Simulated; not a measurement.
# Ta2Ni: properties at the relaxed cell

The task here is to estimate one member of a computed series from the others.

Program: an electronic-structure code. Level of theory: DFT PBEsol, scalar-relativistic, plane waves, PAW. These are calculated values, not measurements.

1 further run of the same task is left out (set aside as unsound or not needed).

## The starting structure

It takes space group I4/mcm (No. 140, tetragonal). The conventional cell has a = 6.161 Å, b = 6.161 Å, c = 4.809 Å, α = 90.00°, β = 90.00°, γ = 90.00°. Ta (site symmetry m2m) is surrounded by 4 Ni at 2.61 Å and 3 Ta at 2.77 to 2.88 Å. Around Ni (site symmetry 422) lie 2 Ni at 2.40 Å and 8 Ta at 2.61 Å.

Coordinates:

```
Ta Ni
1.0
    -3.08071    3.08071    2.40467
     3.08071   -3.08071    2.40467
     3.08071    3.08071   -2.40467
Ta Ni
4 2
Cartesian
  4.0591 0.9784 0.0000
  2.1023 0.9784 2.4047
  -0.9784 2.1023 2.4047
  0.9784 2.1023 0.0000
  0.0000 0.0000 3.6070
  0.0000 0.0000 1.2023
```

This cell was relaxed beforehand with the same method: volume 15.21 Å³/atom, gap on the mesh none (metal).

The first run:

input.yaml reads:

```yaml
crystal:
  lattice:
    - [-3.0807111451, 3.0807111451, 2.4046733561]
    - [3.0807111451, -3.0807111451, 2.4046733561]
    - [3.0807111451, 3.0807111451, -2.4046733561]
  atoms:
    - { symbol: Ta, position: [0.1587898519, 0.6587898519, 0.8175797037] }
    - { symbol: Ta, position: [0.6587898519, 0.8412101481, 0.5] }
    - { symbol: Ta, position: [0.8412101481, 0.3412101481, 0.1824202963] }
    - { symbol: Ta, position: [0.3412101481, 0.1587898519, 0.5] }
    - { symbol: Ni, position: [0.75, 0.75, 0.0] }
    - { symbol: Ni, position: [0.25, 0.25, 0.0] }
basis:
  ecutwfc: 420
kpoints:
  mp_grid: { grid: [10, 10, 10] }
  band_path:
    path:
      - [[0.0, 0.0, 0.0], [0.0, 0.0, 0.5], [-0.5, 0.5, 0.5], [0.0, 0.0, 0.0], [0.40231765, 0.40231765, -0.40231765]]
      - [[-0.40231765, 0.59768235, 0.40231765], [-0.5, 0.5, 0.5]]
      - [[0.0, 0.0, 0.5], [0.25, 0.25, 0.25], [0.0, 0.5, 0.0], [0.0, 0.0, 0.0]]
    npoints: 14
hamiltonian:
  xc: pbesol
scf:
  occupations: { method: gaussian, width: 0.1 }
  n_extra_bands: 15
output:
  forces: true
  stress: true
  eigenvalues: true
  populations: true
  dos: { projected: true, de: 0.02, nscf_kmesh: { grid: [15, 15, 15] } }
  bader: true
  write_density: true
  write_potential: true
  elf: true
  volumetric_format: npy
```

The run is started by

```bash
dft run input.yaml --threads 1 --pin off --max-ram 2560MiB --backend cpu --events-out ev --progress --plain --runs-dir out
```

Among the steps run: Electronic structure at the relaxed geometry; The cell scaled to 0.97 of its volume; Point at V/V0 = 1.03; Point at V/V0 = 0.94; The cell scaled to 1.06 of its volume.

One of the session's tables, all rows but one given; the rest of the session is left out.

It belongs to the step «Equation of state». 

```
volume (Å³/atom)  energy above the lowest point (meV/atom)  pressure (GPa)
          14.302                                      44.2           16.35
          14.758                                      10.5            7.55
          15.215                                       0.0           -0.01
          15.671                                         ?               ?
          16.128                                      36.2          -12.07
```

**Question.** Estimate the row for volume (Å³/atom) = 15.671.

Worked estimate for «energy above the lowest point (meV/atom)». A straight line through the neighbours (15.215, 0.0) and (16.128, 36.2) gives 0.0 + (36.2 − 0.0) × (15.671 − 15.215) / (16.128 − 15.215) = 18.1; a parabola fitted to 3 rows on both sides gives 8.6.

The run gave: energy above the lowest point (meV/atom): 9.5; pressure (GPa): -6.50. In «energy above the lowest point (meV/atom)» the line misses by +8.6 and the parabola by -0.9.

Caveats from the session: Spin polarisation is off in the runs that give these values; a magnetic solution could lie lower.

Wall times with 6 atoms in the input, where recorded: PBEsol fixed-volume relaxation (4 runs), 2 to 2.2 min each; PBEsol single point, 3.2 min; PBEsol cell relaxation, 3.4 min. They ran on one thread of Arm Neoverse V1. The times give a sense of scale, and aren't a controlled comparison. The hosts were shared with other jobs. The program was a development build.
